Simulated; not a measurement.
The system is Cu3PdN.

```xyz
5
Lattice="3.8787 0.0000 0.0000 0.0000 3.8787 0.0000 0.0000 0.0000 3.8787" Properties=species:S:1:pos:R:3 pbc="T T T"
Pd    1.9394    1.9394    1.9394
Cu    0.0000    0.0000    1.9394
Cu    0.0000    1.9394    0.0000
Cu    1.9394    0.0000    0.0000
N     0.0000    0.0000    0.0000
```

The cell comes from a database or a generator and needn't be the stable form of this composition.

| Property | Result |
| --- | --- |
| Program | unnamed code |
| Task | single point |
| Functional | PBE |
| Potentials or basis | built-in PAW |
| Cutoff | 420 eV (not typed: the program's choice for these potentials) |
| k mesh | 7 × 7 × 7 |
| Occupations | fermi-dirac, width 0.05 eV |
| Spin | no spin polarisation |

On this cell: pressure 0.7 GPa; largest force zero by symmetry; band gap on the k mesh none (metal or under the smearing width).

The same run follows on a disturbed copy (atoms moved at random, drawn with an rms of 0.05 Å):

```xyz
5
Lattice="3.8787 0.0000 0.0000 0.0000 3.8787 0.0000 0.0000 0.0000 3.8787" Properties=species:S:1:pos:R:3 pbc="T T T"
Pd    1.9506    1.8876    1.9935
Cu   -0.0342    0.0100    1.9817
Cu    0.0148    1.9209   -0.0113
Cu    1.9522   -0.0139    0.0319
N    -0.0143   -0.0233   -0.0144
```

Task: What changes?

Result: The energy (extrapolated to zero smearing) moves by +10.0 meV/atom; pressure 1.2 GPa; largest force 0.916 eV/Å; band gap on the k mesh none (metal or under the smearing width).

Forces on the atoms (eV/Å):
```
Pd  -0.126  0.270 -0.265
Cu   0.213 -0.230 -0.861
Cu  -0.024  0.007  0.262
Cu  -0.432 -0.115  0.056
N    0.369  0.068  0.809
```

Stress tensor (GPa, compression positive):
```
 1.18 -0.17 -0.02
-0.17  0.98 -0.05
-0.02 -0.05  1.59
```

Caveats: the run has no spin polarisation.

Of two timed runs behind this (PBE single point; inputs of 5 atoms), the shorter needed 5.8 s of wall time and the longer 19 s, on 2 threads of Intel Xeon at 2.8 GHz (Skylake/Cascade Lake). Launch command: `dft run input.yaml --threads 2 --pin off --max-ram 5120MiB --backend cpu --events-out ev --progress --plain --runs-dir out`. The hosts were shared, so the times are rough. The program was a development build.
